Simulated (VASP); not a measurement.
Wanted: the native input for a VASP 6.6.1 run.

```
Task                   : relaxation of cell and atoms
Functional             : vdW-DF2
Potentials or basis    : VASP PAW PBE potentials, release 64 (Sb, Mg)
Cutoff                 : 600 eV
k mesh                 : 7 × 7 × 4
Occupations            : fermi-dirac, width 0.05 eV
Spin                   : no spin polarisation
Further INCAR settings : ALGO = Normal; EDIFF = 1e-06; IBRION = 2; EDIFFG = -0.01; NSW = 40; ISIF = 3
```

The structure of Mg3Sb2 lies in POSCAR:

```
Mg3Sb2
1.0
    4.5820000000      0.0000000000      0.0000000000
   -2.2910000000      3.9681284001      0.0000000000
    0.0000000000      0.0000000000      7.2440000000
Sb Mg
2 3
Direct
    0.6666666667      0.3333333333      0.7650000000
    0.3333333333      0.6666666667      0.2350000000
    0.0000000000      0.0000000000      0.0000000000
    0.6666666667      0.3333333333      0.3700000000
    0.3333333333      0.6666666667      0.6300000000
```

These files were run (other wordings do the same):

INCAR

```
SYSTEM = Mg3Sb2
PREC = Accurate ; ENCUT = 600
EDIFF = 1E-6 ; ISMEAR = -1
SIGMA = 0.05 ; LREAL = .FALSE.
LASPH = .TRUE. ; NELM = 80
ALGO = Normal ; ISIF = 3
LWAVE = .FALSE. ; LCHARG = .FALSE.
GGA = ML ; LUSE_VDW = .TRUE.
AGGAC = 0.0 ; ZAB_VDW = -1.8867
IBRION = 2 ; NSW = 40
EDIFFG = -0.01
```

KPOINTS

```
regular mesh
0
G
  7 7 4
  0 0 0
```

Potentials or basis: VASP PAW PBE potentials, release 64 (Sb, Mg).

Run with:

```sh
$ cat potpaw_PBE.64/Sb/POTCAR potpaw_PBE.64/Mg/POTCAR > POTCAR
$ mpirun -np 1 vasp_std > vasp.out
```

Results of the run:

- Relaxed volume: 28.39 Å³/atom
- Relaxed cell: a = 4.671 Å, b = 4.671 Å, c = 7.513 Å, α = 90.00°, β = 90.00°, γ = 120.00°
- Space group after relaxing (to 0.05 Å): P-3m1 (No. 164)
- Energy gained by relaxing: 23.3 meV/atom
- Ionic steps: 8
- Pressure after relaxing: 0.0 GPa
- Largest force after relaxing: 0.007 eV/Å
- Band gap on the k mesh: 0.21 eV, indirect (least direct gap 0.81 eV)

Caveat: the PAW data sets were made with another functional, which shifts forces and pressure a little; spin-orbit coupling is left out, which moves the levels of the heavy elements; an odd mesh through Γ misses points on the zone boundary, where band edges often lie.

Wall time 12 min on 1 thread of Intel(R) Xeon(R) Platinum 8375C CPU @ 2.90GHz (Ice Lake), with other jobs on the host, peak memory 0.79 GiB.
